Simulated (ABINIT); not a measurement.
Here is an ABINIT 10.8.3 (patched build) calculation.

File run.abi:

```
# Pseudopotentials
pp_dirpath "./"
pseudos "As.LDA_PW-JTH.xml, Ga.LDA_PW-JTH.xml"

# Structure
acell 3.9935904432 3.9935904432 6.58610919 Angstrom
rprim
     1.0000000000     0.0000000000     0.0000000000
    -0.5000000000     0.8660254038     0.0000000000
     0.0000000000     0.0000000000     1.0000000000
ntypat 2
znucl 33 31
natom 4
typat 1 1 2 2
xred
     0.6666666667     0.3333333333     0.8740159000
     0.3333333333     0.6666666667     0.3740159000
     0.6666666667     0.3333333333     0.4999841000
     0.3333333333     0.6666666667     0.9999841000

# Plane-wave basis
ecut 17.0
pawecutdg 34.0

# k points
kptopt 1
ngkpt 10 10 5
nshiftk 1
shiftk 0.0 0.0 0.0

# Exchange and correlation
ixc 7

# Bands and occupations
nband 34
occopt 3
tsmear 0.00183747

# SCF cycle
nstep 100
tolvrs 1.0e-9

# Output
iomode 3
prtwf 0
prtden 0
prteig 0
prtebands 0
enunit 1
```

Potentials or basis: JTH PAW LDA v2.0.

Command:

```bash
$ abinit run.abi > log 2>&1
```

(1) Estimate the pressure.

(2) Estimate the band gap on the k mesh.

Results:

(1) -2.5 GPa.

(2) 0.24 eV, direct.

Caveat: an odd mesh through Γ misses points on the zone boundary, where band edges often lie.

Cost: the LDA single point behind this (4 atoms in its input) took 1.7 min (wall time) on one thread of Arm Neoverse V2. The host was shared with other jobs.
